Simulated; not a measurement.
**Strain and the gap of CaO2 (I4/mmm)**

CaO2 (I4/mmm) from a database structure, relaxed with r2SCAN. It is tetragonal, I4/mmm (No. 139); a = 3.268 Å, c = 6.734 Å in the conventional setting, 11.99 Å³ an atom. Around Ca lie 10 O at 2.43–2.62 Å; around O lie 1 O at 1.49 Å and 5 Ca at 2.43–2.62 Å.

The axes x, y and z are those of this cell:
```xyz
3
Lattice="-1.6342 1.6342 3.3669 1.6342 -1.6342 3.3669 1.6342 1.6342 -3.3669" Properties=species:S:1:pos:R:3 pbc="T T T"
Ca    0.0000    0.0000    3.3669
O     0.0000    0.0000    5.9863
O     0.0000    0.0000    0.7475
```

Unstrained: The PBE gap is indirect, 3.009 eV (k = (0.391, -0.391, 0.391) to Γ–M (0.68 of the way from Γ)), below the direct gap of 3.155 eV at M. The r2SCAN gap is indirect, 3.624 eV (k = (0.400, -0.400, 0.400) to Γ–M (0.68 of the way from Γ)), below the direct gap of 3.698 eV at M. With HSE06 the valence top lies at k = (0.391, -0.391, 0.391) and the conduction bottom at M, 5.037 eV higher; the smallest vertical gap, at M, is 5.048 eV. Least and direct gap differ so little that the kind isn't settled. Meshes: PBE 10×10×10, r2SCAN 10×10×10, HSE06 8×8×8. Strains are changes of length per length. After each strain the atoms were relaxed again with r2SCAN within the symmetry that the strain leaves, so tilts or polar shifts that break it weren't tested; points keep the names that they have in the unstrained zone. No spin polarisation and no zero-point or thermal motion.

Changes of the least gap in eV (an overlap counts as a negative gap):
```json
{"strain": "isotropic -2.72 % on every length", "volume change (%)": "-7.9", "space group": "I4/mmm", "PBE": "+0.092", "r2SCAN": "–", "HSE06": "-0.005", "energy rise, r2SCAN (meV/atom)": "–"}
{"strain": "biaxial -0.4 % in x and y, z held", "volume change (%)": "-0.8", "space group": "I4/mmm", "PBE": "+0.009", "r2SCAN": "–", "HSE06": "+0.019", "energy rise, r2SCAN (meV/atom)": "–"}
{"strain": "uniaxial +1.18 % along x", "volume change (%)": "+1.2", "space group": "Immm", "PBE": "-0.039", "r2SCAN": "–", "HSE06": "-0.051", "energy rise, r2SCAN (meV/atom)": "–"}
{"strain": "epitaxial -4.11 % in the xy plane, free normal strain +4.53 %", "volume change (%)": "-3.9", "space group": "I4/mmm", "PBE": "-0.123", "r2SCAN": "–", "HSE06": "+0.060", "energy rise, r2SCAN (meV/atom)": "–"}
```

Isotropic -2.72 % on every length. HSE06: the gap goes from 5.037 to 5.032 eV (-0.005 eV); the edges go from (0.391, -0.391, 0.391) → M to (0.396, -0.396, 0.396) → M. Stress change with PBE, compression positive: xx +11.39, yy +11.39, zz +6.32 GPa.

Biaxial -0.4 % in x and y, z held. HSE06: the gap goes from 5.037 to 5.056 eV (+0.019 eV); the edges go from (0.391, -0.391, 0.391) → M to (0.385, -0.385, 0.385) → M. Stress change with PBE, compression positive: xx +1.24, yy +1.24, zz +0.39 GPa.

Uniaxial +1.18 % along x, other directions held. HSE06: the gap goes from 5.037 to 4.986 eV (-0.051 eV); the edges go from (0.391, -0.391, 0.391) → M to (0.396, -0.396, -0.396) → M. Stress change with PBE, compression positive: xx -2.64, yy -0.79, zz -0.57 GPa.

Epitaxial -4.11 % in the xy plane, free normal strain +4.53 %. HSE06: the gap goes from 5.037 to 5.097 eV (+0.060 eV); the edges go from (0.391, -0.391, 0.391) → M to (0.328, -1/3, 1/3) → M. Stress change with PBE, compression positive: xx +13.53, yy +13.53, zz +0.16 GPa.

Where an edge lies off the special points, it is a point of the mesh or the k point where a search put PBE's edge or least direct gap, reused for the other functionals, whose own edges may lie a little apart.

Coordinates of k points refer to the reciprocal vectors of the primitive cell of the runs.

Wall times with 3 atoms in the input: PBE single point (5 runs), 1.8 to 3 s each; r2SCAN single point, 3.8 s; HSE06 single point (5 runs), 94 s to 2.1 min each. They ran on 4 threads of Intel Xeon at 2.7 GHz. Launch command: `dft run input.yaml --threads 4 --pin off --max-ram 4608MiB --backend cpu --events-out ev --progress --plain --runs-dir out`. The times give a sense of scale, and aren't a controlled comparison. The hosts were shared with other jobs. The program was a development build.
